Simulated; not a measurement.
# AlGaN2 under pressure

Method: DFT PBE, scalar-relativistic, plane waves, PAW. Run with 420 eV cutoff, 8×8×6 k-mesh, Gaussian smearing of 0.02 eV, no spin polarisation.

Starting point, cell and atoms relaxed:

```yaml
crystal:
  lattice:
    - [3.16827, 0.00000, 0.00000]
    - [0.00000, 3.16827, 0.00000]
    - [0.00000, 0.00000, 4.46314]
  atoms:
    - { symbol: Al, position: [0.50000, 0.50000, 0.50000] }
    - { symbol: Ga, position: [0.00000, 0.00000, 0.00000] }
    - { symbol: N, position: [0.50000, 0.00000, 0.73827] }
    - { symbol: N, position: [0.00000, 0.50000, 0.26173] }
```

Cell and atoms are relaxed at each pressure within the symmetry of the start, at zero temperature, so transitions that lower the symmetry aren't seen. The k-mesh given is that at zero pressure and may differ at others. a, b and c are the lengths of the cell vectors above. Gaps are Kohn–Sham gaps over the whole zone.

Pressures computed: -2, 2, 5, 10, 20, 40 GPa.

At which pressure does the cell have a = 3.180, b = 3.180 and c = 4.481 Å?

About -2 GPa, where V/V0 = 1.011 and the gap is 2.56 eV.

Cost: 13 of the runs behind this (inputs of 4 atoms) took 10 to 32 s of wall time each (median 16 s), on one thread of Arm Neoverse V1 or Arm Neoverse V2. Among them: PBE cell relaxation, 29 s. The hosts were shared, and the program was a development build.
